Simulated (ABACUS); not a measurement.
Runs of ABACUS 3.10.1 on NbRu. It takes space group P4/mmm (No. 123, tetragonal). The conventional cell has a = 3.000 Å, b = 3.000 Å, c = 3.380 Å, α = 90.00°, β = 90.00°, γ = 90.00°. Around Ru (site symmetry 4/mmm) lie 8 Nb at 2.71 Å and 4 Ru at 3.00 Å. Nb (site symmetry 4/mmm) has 8 Ru at 2.71 Å and 4 Nb at 3.00 Å as nearest neighbours. 

| task | level | potentials or basis | cell | k mesh | gap on the mesh (eV) | pressure (GPa) | V0 of scaled cells (Å³/atom) | B0 (GPa) |
| --- | --- | --- | --- | --- | --- | --- | --- | --- |
| equation of state | LDA | SG15 ONCV 1.2 PBE, plane waves | as given | 6 × 6 × 6 | - | - | 15.25 | 269 |
| single point | PBEsol | PseudoDojo NC SR 0.4.1 PBEsol standard, plane waves | as given | 9 × 9 × 8 | none | 4.9 | - | - |
| equation of state | SCAN | SG15 ONCV 1.2 PBE, plane waves | as given | 6 × 6 × 6 | - | - | (c) | 259 |
| equation of state | TPSS | SG15 ONCV 1.2 PBE, plane waves | as given | 6 × 6 × 6 | - | - | (b) | 250 |
| equation of state | PBEsol | SG15 ONCV 1.2 PBE, plane waves | as given | 6 × 6 × 6 | - | - | (a) | 256 |
| single point | PBEsol | PseudoDojo NC SR 0.4.1 PBEsol standard, plane waves | atoms moved at random, drawn with an rms of 0.05 Å | 9 × 9 × 8 | none | 5.5 | - | - |

Alike in all rows: no spin polarisation; cutoff (eV) 1143; smearing fermi-dirac 0.05 eV.

Estimate the missing entries.

(a) 15.50; (b) 15.75; (c) 15.62.

Caveats: the cell was scaled at fixed shape and fractional positions, which overstates the stiffness of a crystal with free parameters, most of all of layers and chains (some runs); the potentials were made for another functional, which shifts forces and pressure (some runs).

A k mesh can miss the band edges, and the runs leave out spin-orbit coupling on Nb, Ru.

A gap of «none» marks a metal or a gap under the smearing width.

Wall-clock times with 2 atoms in the input: PBEsol single point (2 runs), 12 to 38 s each; LDA equation of state, 36 s; PBEsol equation of state, 36 s; SCAN equation of state, 90 s; TPSS equation of state, 95 s. They ran on 4 MPI ranks of Intel Xeon 6975P-C (Granite Rapids). Launch command: `OMP_NUM_THREADS=1 mpirun -np 4 abacus > log`. Each time covers all that its run computed. The hosts were shared, so the times are rough.
